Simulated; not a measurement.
# ZrO₂ (distorted cell): a check of forces and pressure against finite differences

Program: the DFT code, driven from Python.

`run_fdcheck.py`:
```python
# -*- coding: utf-8 -*-
"""Forces and pressure of ZrO2 against finite differences of the energy with displaced atoms."""

import dft as az
import numpy as np

VECTORS = np.array([
    [-0.00608, 2.49258, 2.51939],
    [2.53918, -0.02105, 2.53436],
    [2.50531, 2.47368, 0.01282],
])
SITES = [
    ("Zr", (0.00718, 0.97957, 0.00281)),
    ("O", (0.25041, 0.25012, 0.25848)),
    ("O", (0.74475, 0.74981, 0.74419)),
]


def make_crystal(cell):
    crystal = az.Crystal(lattice=az.Lattice.of(cell))
    for symbol, position in SITES:
        crystal = crystal.atom(symbol, position)
    return crystal

def solve(crystal):
    return (
        crystal.calculation()
        .functional("r2SCAN")
        .occupations("Fermi-Dirac", width=0.02)
        .basis(650, xc_grid=2)
        .kpoints(6, 4, 6)
        .scf(tolerance=1e-09)
        .forces()
        .stress()
        .run(threads=1)
    ).report


centre = solve(make_crystal(VECTORS))
start = make_crystal(VECTORS)
# move one atom both ways along a Cartesian axis
print(f"force on atom 2 along y: analytic {centre['forces_ev_ang'][2][1]:.4f} eV/A")
for h in (0.005, 0.02):
    shift = np.eye(3)[1] * h @ np.linalg.inv(VECTORS)
    plus, minus = (solve(start.move(2, to=np.array(SITES[2][1]) + sign * shift))["lagrangian_ev"] for sign in (1, -1))
    print(f"  step {h} A: numerical {-(plus - minus) / (2 * h):.4f} eV/A")
# P = -dF/dV; the difference feels the change of the plane-wave count with the cell
volume = abs(np.linalg.det(VECTORS))
larger, smaller = (solve(make_crystal(VECTORS * (1 + sign * 0.005) ** (1 / 3)))["lagrangian_ev"] for sign in (1, -1))
numerical = -(larger - smaller) / (0.01 * volume) * 160.21766
print(f"pressure: analytic {np.trace(centre['stress_gpa']) / 3:.3f}, numerical {numerical:.3f} GPa")
```

```console
$ python run_fdcheck.py
DeckWarning: output.stress: scf.convergence.dr2_threshold = 1e-9 eV is looser than the 3e-10 eV advised for a printed stress (1e-10 eV for each atom of the cell: 3). What an SCF threshold leaves in a [...]
force on atom 2 along y: analytic 0.7330 eV/A
  step 0.005 A: numerical 0.7330 eV/A
  step 0.02 A: numerical 0.7331 eV/A
pressure: analytic 11.222, numerical 11.228 GPa
```
(Warnings from the package without file and line, shortened.)

The run is spin-unpolarised. Of the deposited cell: the entry's cell lengths or inner coordinates differ somewhat from later room-temperature determinations. This is a high-temperature or high-pressure form, not the ambient phase. Pressure is positive in compression. The cell is a database structure, distorted on purpose. The central difference errs as the square of the step, so the shorter step is the fairer test; what remains comes from the finite grid and the SCF threshold. Finished in 87 s on 1 thread of Arm Neoverse V2, with other jobs on the host, peak memory 0.5 GiB.
